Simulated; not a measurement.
## Zr on an Al site in AlN, calculated

All numbers are calculated (PBE, collinear spin where a state has unpaired electrons to hold, no spin-orbit coupling; PAW set soft_2, 420 eV, k-mesh 2×2×2 shifted by half a step), not measured.

The relaxed host crystal (Kohn–Sham gap 4.03 eV over the whole zone):

```xyz
4
Lattice="3.1302 0.0000 0.0000 -1.5651 2.7108 0.0000 0.0000 0.0000 5.0180" Properties=species:S:1:pos:R:3 pbc="T T T"
Al    1.5651    0.9036    2.5052
Al    0.0000    1.8072    5.0142
N     1.5651    0.9036    4.4197
N     0.0000    1.8072    1.9107
```

Supercell of 36 atoms, rows of the matrix [[1,-1,-1],[-2,-1,-1],[1,2,-1]] times the cell vectors; Zr on an Al site at (0.667, 0.333, 0.499) in fractions of the cell above. Atoms are relaxed at the host's cell; charged cells sit in a uniform background.

The defect was relaxed in the charges +1, 0. Distances from the Zr atom (Å), by shell of the perfect crystal:

| shell | perfect crystal | state A | state B |
| --- | --- | --- | --- |
| 4 N | 1.91 | 2.11 (2.08 to 2.19) | 2.05 (2.04 to 2.07) |
| 6 Al | 3.09 | 3.14 (3.04 to 3.24) | 3.15 (3.12 to 3.19) |
| 1 N | 3.10 | 2.88 | 2.99 |
| 6 Al | 3.13 | 3.17 | 3.17 |

| state | moment of the cell (μB) | moment on Zr (μB) | gap of the cell on the mesh (eV) | carriers |
| --- | --- | --- | --- | --- |
| A | 1.00 | 0.25 | 0.00 | in a band of the host or near its edge |
| B | 0.00 | 0.00 | 4.49 | none in the bands |

On this mesh the host's own supercell has a gap of 5.22 eV.

Task: Which state has which charge?

Result: A has charge 0; B has charge +1.

At charge 0 a carrier lies in a band of the host or at its edge (levels aligned by the semicore states), so it isn't shown to be bound to the defect (semilocal functionals spread carriers too far and can miss a bound one), and no level is taken from that state.

No formation energy is given, since the neutral cell holds a carrier in a band.

Caveats: semilocal functionals make gaps too small, which shifts levels too; small supercell, so energies and levels can be off by tenths of an eV; the atoms kept the symmetry of the start, so a distorted state could lie lower.

Time and hardware: 6 of the runs behind this took 1.1 to 43 s of wall time each (median 4.6 s), on 8 threads of Arm Neoverse V1. Of these: PBE cell relaxation (4 atoms), 1.8 s; PBE single point (36 atoms), 2.3 s; PBE phonon run, 6.9 s; PBE relaxation (2 runs, 36 atoms), 15 to 43 s each. Launch command: `dft run input.yaml --threads 8 --pin off --max-ram 16384MiB --backend cpu --events-out ev --progress --plain --runs-dir out`. The times give a sense of scale, and aren't a controlled comparison. The machines were shared with other jobs. The program was a development build.
